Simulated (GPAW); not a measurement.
# CaO (Fm-3m) in GPAW: notebook, part 2 of 2

GPAW 26.7.0. The steps go on from the part before.

### 3 Band structure, LDA

The input, run.py:

```python
from ase.dft.bandgap import bandgap
from ase.io import read, write
from ase.units import GPa
from gpaw import GPAW, PW, setup_paths

setup_paths.insert(0, '.')

atoms = read('POSCAR')

calc = GPAW(mode=PW(800),
            xc='LDA',
            kpts={'size': (10, 10, 10), 'gamma': True},
            occupations={'name': 'fermi-dirac', 'width': 0.05},
            nbands=16,
            convergence={'density': 1e-05, 'energy': 1e-05},
            maxiter=150,
            txt='gpaw.txt')
atoms.calc = calc
energy = atoms.get_potential_energy()
forces = atoms.get_forces()
stress = atoms.get_stress()
calc.write('gs.gpw')
write('result.traj', atoms)
print(f'Energy: {energy:.6f} eV')
print('Forces (eV/A):')
print(forces.round(4))
print('Stress (GPa):', (stress / GPa).round(3))
print('Fermi level:', round(calc.get_fermi_level(), 4), 'eV')
print(f'Gap: {bandgap(calc)[0]:.4f} eV, direct: {bandgap(calc, direct=True)[0]:.4f} eV')

path = atoms.cell.bandpath('GXWKGLUWLK,UX', npoints=60, eps=1e-4)
bs_calc = calc.fixed_density(kpts=path, symmetry='off', nbands=25,
                             convergence={'bands': 'CBM+6.0', 'eigenstates': 1e-6}, txt='bands.txt')
bs = bs_calc.band_structure()
bs.write('bs.json')
print(f'Gap on the path: {bandgap(bs_calc)[0]:.4f} eV')
```

The input, POSCAR:

```
CaO
1.0
    0.0000000000      2.4035556960      2.4035556960
    2.4035556960      0.0000000000      2.4035556960
    2.4035556960      2.4035556960      0.0000000000
Ca O
1 1
Direct
    0.0000000000      0.0000000000      0.0000000000
    0.5000000000      0.5000000000      0.5000000000
```

Potentials or basis: PAW data sets generated in the run's folder for this functional, pw.

Run with:

```
> gpaw-setup -f LDA Ca O
> OMP_NUM_THREADS=1 python run.py
```

gpaw.txt:

```text
__  _  _
 | _ |_)|_||  |
 |__||  | ||/\| - 26.7.0

Input parameters:
  mode=PW(ecut=800.0),
  convergence={'density': 1e-05, 'energy': 1e-05},
  kpts=MonkhorstPack(size=(10, 10, 10), gamma=True),
  maxiter=150,
  nbands=16,
  occupations=Occupations(name='fermi-dirac', width=0.05),
  xc=XC(name='LDA')

Diagonalizing LCAO Hamiltonian
Converting LCAO to pw mode

               O

       Ca

Atoms  # Å, Bohr magnetons
|   | symbol |        x |        y |        z |    initial magnetic moments |
|---|--------|----------|----------|----------|-----------------------------|
| 0 |     Ca | 0.000000 | 0.000000 | 0.000000 | ( 0.0000,  0.0000,  0.0000) |
| 1 |      O | 2.403556 | 2.403556 | 2.403556 | ( 0.0000,  0.0000,  0.0000) |

Unit cell  # Å
| periodic |        x |        y |        z |  lengths |    angles |
|----------|----------|----------|----------|----------|-----------|
|      yes | 0.000000 | 2.403556 | 2.403556 | 3.399141 | 60.000000 |
|      yes | 2.403556 | 0.000000 | 2.403556 | 3.399141 | 60.000000 |
|      yes | 2.403556 | 2.403556 | 0.000000 | 3.399141 | 60.000000 |

Number of symmetries: 48
Symmetry operations  # r_c * U_cc + t_c -> r_c
|    | kind |            matrix            |
|----|------|------------------------------|
|  0 |  σ   |  1, 0, 0,  1, 0,-1,  1,-1, 0 |
|  1 |  C2  |  1, 0, 0,  1,-1, 0,  1, 0,-1 |
|  2 |  E   |  1, 0, 0,  0, 1, 0,  0, 0, 1 |
|  3 |  σ   |  1, 0, 0,  0, 0, 1,  0, 1, 0 |
|  4 |  C4  |  1, 0,-1,  1, 0, 0,  1,-1, 0 |
|  5 |  S6  |  1, 0,-1,  1,-1, 0,  1, 0, 0 |
|  6 |  σ   |  1, 0,-1,  0, 1,-1,  0, 0,-1 |
|  7 |  C3  |  1, 0,-1,  0, 0,-1,  0, 1,-1 |
|  8 |  S6  |  1,-1, 0,  1, 0, 0,  1, 0,-1 |
|  9 |  C4  |  1,-1, 0,  1, 0,-1,  1, 0, 0 |
| 10 |  C3  |  1,-1, 0,  0,-1, 1,  0,-1, 0 |
| 11 |  σ   |  1,-1, 0,  0,-1, 0,  0,-1, 1 |
| 12 |  σ   |  0, 1, 0,  1, 0, 0,  0, 0, 1 |
| 13 |  C4  |  0, 1, 0,  0, 1,-1, -1, 1, 0 |
| 14 |  C3  |  0, 1, 0,  0, 0, 1,  1, 0, 0 |
| 15 |  S6  |  0, 1, 0, -1, 1, 0,  0, 1,-1 |
| 16 |  C2  |  0, 1,-1,  1, 0,-1,  0, 0,-1 |
| 17 |  σ   |  0, 1,-1,  0, 1, 0, -1, 1, 0 |
| 18 |  S4  |  0, 1,-1,  0, 0,-1,  1, 0,-1 |
| 19 |  C4  |  0, 1,-1, -1, 1, 0,  0, 1, 0 |
| 20 |  C3  |  0, 0, 1,  1, 0, 0,  0, 1, 0 |
| 21 |  σ   |  0, 0, 1,  0, 1, 0,  1, 0, 0 |
| 22 |  S6  |  0, 0, 1,  0,-1, 1, -1, 0, 1 |
| 23 |  C4  |  0, 0, 1, -1, 0, 1,  0,-1, 1 |
| 24 |  S4  |  0, 0,-1,  1, 0,-1,  0, 1,-1 |
| 25 |  C3  |  0, 0,-1,  0, 1,-1,  1, 0,-1 |
| 26 |  C2  |  0, 0,-1,  0,-1, 0, -1, 0, 0 |
| 27 |  S6  |  0, 0,-1, -1, 0, 0,  0,-1, 0 |
| 28 |  S4  |  0,-1, 1,  1,-1, 0,  0,-1, 0 |
| 29 |  C4  |  0,-1, 1,  0, 0, 1, -1, 0, 1 |
| 30 |  C2  |  0,-1, 1,  0,-1, 0,  1,-1, 0 |
| 31 |  σ   |  0,-1, 1, -1, 0, 1,  0, 0, 1 |
| 32 |  C3  |  0,-1, 0,  1,-1, 0,  0,-1, 1 |
| 33 |  S6  |  0,-1, 0,  0, 0,-1, -1, 0, 0 |
| 34 |  S4  |  0,-1, 0,  0,-1, 1,  1,-1, 0 |
| 35 |  C2  |  0,-1, 0, -1, 0, 0,  0, 0,-1 |
| 36 |  C2  | -1, 1, 0,  0, 1, 0,  0, 1,-1 |
| 37 |  S6  | -1, 1, 0,  0, 1,-1,  0, 1, 0 |
| 38 |  S4  | -1, 1, 0, -1, 0, 1, -1, 0, 0 |
| 39 |  C3  | -1, 1, 0, -1, 0, 0, -1, 0, 1 |
| 40 |  S6  | -1, 0, 1,  0, 0, 1,  0,-1, 1 |
| 41 |  C2  | -1, 0, 1,  0,-1, 1,  0, 0, 1 |
| 42 |  C3  | -1, 0, 1, -1, 1, 0, -1, 0, 0 |
| 43 |  S4  | -1, 0, 1, -1, 0, 0, -1, 1, 0 |
| 44 |  C2  | -1, 0, 0,  0, 0,-1,  0,-1, 0 |
| 45 |  i   | -1, 0, 0,  0,-1, 0,  0, 0,-1 |
| 46 |  σ   | -1, 0, 0, -1, 1, 0, -1, 0, 1 |
| 47 |  C2  | -1, 0, 0, -1, 0, 1, -1, 1, 0 |

BZ-sampling:
  Number of BZ points: 1000
  Number of IBZ points: 47

  Monkhorst-Pack size: [10, 10, 10]
  Monkhorst-Pack shift: [0.05, 0.05, 0.05]

K-points  # in reciprocal-cell coordinates
|     |                                coordinates |     weight |
|-----|--------------------------------------------|------------|
|   0 | (  0.00000000,   0.00000000,   0.00000000) | 0.00100000 |
|   1 | (  0.10000000,   0.10000000,   0.00000000) | 0.00600000 |
|   2 | (  0.10000000,   0.10000000,   0.10000000) | 0.00800000 |
|   3 | (  0.20000000,   0.10000000,   0.10000000) | 0.01200000 |
|   4 | (  0.20000000,   0.20000000,   0.00000000) | 0.00600000 |
|   5 | (  0.20000000,   0.20000000,   0.10000000) | 0.02400000 |
|   6 | (  0.20000000,   0.20000000,   0.20000000) | 0.00800000 |
|   7 | (  0.30000000,   0.20000000,   0.10000000) | 0.02400000 |
|   8 | (  0.30000000,   0.20000000,   0.20000000) | 0.02400000 |
|   9 | (  0.30000000,   0.30000000,   0.00000000) | 0.00600000 |
| ... |                                            |            |
|  46 | (  0.50000000,   0.50000000,   0.50000000) | 0.00400000 |

Plane wave coefficients: 1458
Cutoff: 800.0 eV

Spin-components: 1 (collinear spins)
Bands:           16
Projectors:      10
Spin-degeneracy: 2
Datatype:        complex128

Parallelization:
  kpt:    1
  domain: 1
  band:   1

Density:
  Valence electrons: 16.0
  Components: 1
  Grid points: [24 24 24]
  Charge: 0.0  # |e|

Potential:
  Grid points: [24 24 24]

species:
  Ca:
    name:    Calcium
    Z:       20.0
    valence: 10
    core:    10
    charge:  0.0  # [|e|]
    compensation charges:
      type: gauss
      rc: 0.37  # [Å]
      lmax: 2
    cutoffs:
      filter: 2.10  # [Å]
      core: 1.17  # [Å]
    projectors
    | kind |    occ | energy [eV] | rcut [Å] |
    |------|--------|-------------|----------|
    |   3s |  2.000 |     -46.826 |    1.175 |
    |   4s |  2.000 |      -3.864 |    1.175 |
    |   3p |  6.000 |     -27.986 |    1.154 |
    |    p |        |      -0.774 |    1.154 |
    |    d |        |       0.000 |    0.937 |

    Using partial waves for Ca as LCAO basis

  O:
    name:    Oxygen
    Z:       8.0
    valence: 6
    core:    2
    charge:  0.0  # [|e|]
    compensation charges:
      type: gauss
      rc: 0.21  # [Å]
      lmax: 2
    cutoffs:
      filter: 1.17  # [Å]
      core: 0.83  # [Å]
    projectors
    | kind |    occ | energy [eV] | rcut [Å] |
    |------|--------|-------------|----------|
    |   2s |  2.000 |     -23.752 |    0.688 |
    |   2p |  4.000 |      -9.195 |    0.598 |
    |    s |        |       3.459 |    0.688 |
    |    p |        |      18.016 |    0.598 |
    |    d |        |       0.000 |    0.619 |

    Using partial waves for O as LCAO basis

Reference energy: -20494.320923  # eV

eigensolver:
  PPCG
  Converge bands: occupied
  niter=2

density mixing:
  MSR1-Mixer
  Pratt-step length: 0.05
  Maximum mixing coefficient: 0.75
  Old densities: 10
  SVD Regularization: 0.005
  Good broyden scale: 1.0
  Trust region scale: 1.0
  Backstep threshold: 4.0
  History deletion threshold: 6.0
  Fourier metric: weight=20.0, sigma=0.015

occupation numbers:
  Fermi-Dirac:
    width: 0.0500  # eV

poisson solver:
  ecut: 6400.0  # eV

xc functional:
  name: None

convergence criteria:
- Maximum integral of absolute [dens]ity change: 1e-05 electrons / valence electron
- Maximum [total energy] change in last 3 cyles: 1e-05 eV / valence electron
- Maximum integral of absolute [eigenst]ate change: 4e-08 eV^2 / valence electron
maximum number of iterations: 150

SCF iterations
|iter     | |      energy | eigst |  dens |
|---------|-|-------------|-------|-------|
|iter:   1| |  -15.721092 | +0.59 |       |
|iter:   2| |  -15.363836 | -1.74 | -0.97 |
|iter:   3| |  -14.547795 | -1.27 | -1.03 |
|iter:   4| |  -14.531580 | -2.88 | -1.48 |
|iter:   5| |  -14.526757 | -3.79 | -1.72 |
|iter:   6| |  -14.526668 | -5.31 | -2.91 |
|iter:   7| |  -14.526670c| -6.06 | -3.26 |
|iter:   8| |  -14.526670c| -7.75c| -4.03 |
|iter:   9| |  -14.526670c| -8.30c| -4.94 |
|iter:  10| |  -14.526670c| -8.94c| -5.50c|

Converged in 10 steps
Energy contributions relative to reference atoms: (reference = -20494.320923)

Energy contributions:
  Kinetic:          11.722072
  Coulomb:          -9.471601
  Zero:             -0.476812
  External:          0.000000
  Xc:              -16.300330
  Entropy:          -0.000000
  Spinorbit:         0.000000
  ----------------------------
  Free energy:     -14.526670
  Extrapolated:    -14.526670

dipole moment: (-15.893249, -15.893249, -15.893249)  # |e|*Ang

Fermi level: 5.526
Eigenvalues  # (at kpt = [0.000, 0.000, 0.000])
| band index |      eig [eV] | occ [0-2] |
|------------|---------------|-----------|
|          0 |       -32.746 |     2.000 |
|          1 |       -13.774 |     2.000 |
|          2 |       -13.774 |     2.000 |
|          3 |       -13.774 |     2.000 |
|          4 |       -10.806 |     2.000 |
|          5 |         4.380 |     2.000 |
[... 8 lines left out ...]
|         14 |        19.121 |     0.000 |
|         15 |        26.942 |     0.000 |

Gap: 3.523 eV
Transition (v -> c):
  (s=0, k=0, n=7, [0.00, 0.00, 0.00]) -> (s=0, k=41, n=8, [0.50, 0.50, 0.00])
Direct/indirect transitions are different
Direct gap: 3.902 eV
Transition at: (s=0, k=41, n=7, [0.50, 0.50, 0.00])

Forces  # eV/Ang
|       x |        y |        z |
|---------|----------|----------|
| 0.00000 | -0.00000 | -0.00000 |  # Ca   0
| 0.00000 | -0.00000 | -0.00000 |  # O    1

Stress tensor  # eV/Ang^3
|        x |        y |        z |
|----------|----------|----------|
| 0.039268 | 0.000000 | 0.000000 |
| 0.000000 | 0.039268 | 0.000000 |
| 0.000000 | 0.000000 | 0.039268 |

# Writing to gs.gpw (mode='')
```

Wall time 36 s (1 thread of Arm Neoverse V2, shared host); peak memory 0.24 GiB.

What came out:

```
Free energy             : -14.5267 eV
Pressure                : -6.3 GPa
Band gap on the k mesh  : 3.52 eV, indirect (least direct gap 3.90 eV)
Band gap along the path : 3.52 eV, indirect (least direct gap 3.90 eV)
```

Levels at the corners of the path, in eV from the valence-band top:
| point | band 6 | band 7 | band 8 | band 9 | band 10 | band 11 |
| --- | --- | --- | --- | --- | --- | --- |
| Γ | 0.00 | 0.00 | 0.00 | 4.56 | 6.13 | 6.13 |
| X | -1.32 | -0.38 | -0.38 | 3.52 | 7.99 | 8.83 |
| W | -1.30 | -1.08 | -1.08 | 6.21 | 6.21 | 8.34 |
| K | -1.36 | -1.23 | -0.78 | 5.03 | 7.89 | 8.51 |
| Γ | 0.00 | 0.00 | 0.00 | 4.56 | 6.13 | 6.13 |
| L | -2.69 | -1.19 | -1.19 | 6.96 | 8.28 | 8.28 |
| U | -1.36 | -1.23 | -0.78 | 5.03 | 7.89 | 8.51 |
| W | -1.30 | -1.08 | -1.08 | 6.21 | 6.21 | 8.34 |
| L | -2.69 | -1.19 | -1.19 | 6.96 | 8.28 | 8.28 |
| K | -1.36 | -1.23 | -0.78 | 5.03 | 7.89 | 8.51 |
| U | -1.36 | -1.23 | -0.78 | 5.03 | 7.89 | 8.51 |
| X | -1.32 | -0.38 | -0.38 | 3.52 | 7.99 | 8.83 |

### 4 Band structure, LDA

Changes to run.py since step 3:

```diff
@@ -13,3 +13,4 @@
             occupations={'name': 'fermi-dirac', 'width': 0.05},
-            nbands=16,
+            setups={'Ca': 'jth', 'O': 'jth'},
+            nbands=-8,
             convergence={'density': 1e-05, 'energy': 1e-05},
@@ -31,3 +32,3 @@
 path = atoms.cell.bandpath('GXWKGLUWLK,UX', npoints=60, eps=1e-4)
-bs_calc = calc.fixed_density(kpts=path, symmetry='off', nbands=25,
+bs_calc = calc.fixed_density(kpts=path, symmetry='off', nbands=-16,
                              convergence={'bands': 'CBM+6.0', 'eigenstates': 1e-6}, txt='bands.txt')
```

POSCAR is that of step 3.

Potentials or basis: JTH PAW 2.0, LDA, pw.

Run with:

```
> OMP_NUM_THREADS=1 python run.py
```

Run time: 37 s. Hardware: 1 thread of Arm Neoverse V2, shared host; peak memory 0.24 GiB.

It converged, with:

```yaml
Free_energy: -14.2015 eV
Pressure: -7.4 GPa
Band_gap_on_the_k_mesh: 3.48 eV, indirect (least direct gap 3.86 eV)
Band_gap_along_the_path: 3.48 eV, indirect (least direct gap 3.86 eV)
```

Levels at the corners of the path, in eV from the valence-band top:
```
point  band 4  band 5  band 6  band 7  band 8  band 9  band 10  band 11  band 12  band 13
    Γ  -18.13  -15.21    0.00    0.00    0.00    4.56     6.12     6.12     6.12     7.68
    X  -18.37  -14.96   -1.31   -0.38   -0.38    3.48     8.02     8.88     9.55     9.55
    W  -18.57  -14.56   -1.31   -1.07   -1.07    6.20     6.20     8.38     9.55     9.98
    K  -18.31  -14.58   -1.37   -1.22   -0.79    5.00     7.91     8.55     9.04     9.73
    Γ  -18.13  -15.21    0.00    0.00    0.00    4.56     6.12     6.12     6.12     7.68
    L  -18.19  -13.97   -2.70   -1.22   -1.22    6.97     8.30     8.32     8.32    10.43
    U  -18.31  -14.58   -1.37   -1.22   -0.79    5.00     7.91     8.55     9.04     9.73
    W  -18.57  -14.56   -1.31   -1.07   -1.07    6.20     6.20     8.38     9.55     9.98
    L  -18.19  -13.97   -2.70   -1.22   -1.22    6.97     8.30     8.32     8.32    10.43
    K  -18.31  -14.58   -1.37   -1.22   -0.79    5.00     7.91     8.55     9.04     9.73
    U  -18.31  -14.58   -1.37   -1.22   -0.79    5.00     7.91     8.55     9.04     9.73
    X  -18.37  -14.96   -1.31   -0.38   -0.38    3.48     8.02     8.88     9.55     9.55
```

Caveat: the program truncates these outside data sets. Expect the measured gap to be larger: semilocal functionals such as LDA lack the derivative discontinuity.

### 5 Band structure, LDA

Changes to run.py since step 4:

```diff
@@ -3,5 +3,3 @@
 from ase.units import GPa
-from gpaw import GPAW, PW, setup_paths
-
-setup_paths.insert(0, '.')
+from gpaw import GPAW, PW
 
@@ -9,3 +7,3 @@
 
-calc = GPAW(mode=PW(800),
+calc = GPAW(mode=PW(1600),
             xc='LDA',
@@ -13,3 +11,3 @@
             occupations={'name': 'fermi-dirac', 'width': 0.05},
-            setups={'Ca': 'jth', 'O': 'jth'},
+            setups='hgh',
             nbands=-8,
```

POSCAR is that of step 4.

Potentials or basis: HGH pseudopotentials, pw.

Run with:

```
> OMP_NUM_THREADS=1 python run.py
```

Run time: 57 s. Hardware: 1 thread of Arm Neoverse V2, shared host; peak memory 0.38 GiB.

It converged, with:

```yaml
Free_energy: -459.8611 eV
Pressure: -35.4 GPa
Band_gap_on_the_k_mesh: 3.10 eV, indirect (least direct gap 3.61 eV)
Band_gap_along_the_path: 3.10 eV, indirect (least direct gap 3.61 eV)
```

Levels at the corners of the path, in eV from the valence-band top:
```
point  band 2  band 3  band 4  band 5  band 6  band 7
    Γ    0.00    0.00    0.00    4.56    5.32    5.32
    X   -1.69   -0.51   -0.51    3.10    6.63    7.10
    W   -1.42   -1.35   -1.35    5.65    5.65    6.82
    K   -1.54   -1.52   -0.95    4.54    7.06    7.19
    Γ    0.00    0.00    0.00    4.56    5.32    5.32
    L   -2.79   -1.36   -1.36    6.35    7.28    7.28
    U   -1.54   -1.52   -0.95    4.54    7.06    7.19
    W   -1.42   -1.35   -1.35    5.65    5.65    6.82
    L   -2.79   -1.36   -1.36    6.35    7.28    7.28
    K   -1.54   -1.52   -0.95    4.54    7.06    7.19
    U   -1.54   -1.52   -0.95    4.54    7.06    7.19
    X   -1.69   -0.51   -0.51    3.10    6.63    7.10
```

Caveat: the pressure on the cell as given is tens of GPa; HGH potentials are hard and often keep d shells in the core, so these values are rough.

### 6 The runs side by side

```tsv
potentials or basis	data set	gap on the mesh (eV)	pressure (GPa)
the program's PAW data sets (release 1.2.1) made for this functional, pw	-	3.52	-6.3
PAW data sets generated in the run's folder for this functional, pw	-	3.52	-6.3
JTH PAW 2.0, LDA, pw	Ca jth, O jth	3.48	-7.4
```

Alike in all rows: task band structure; level LDA; no spin polarisation; cell as given; k mesh 10 × 10 × 10; cutoff (eV) 800; smearing fermi-dirac 0.05 eV.

Caveats: the program truncates these outside data sets (some runs).

Total energies depend on the potentials used, so only differences within one code and one set of settings carry meaning.
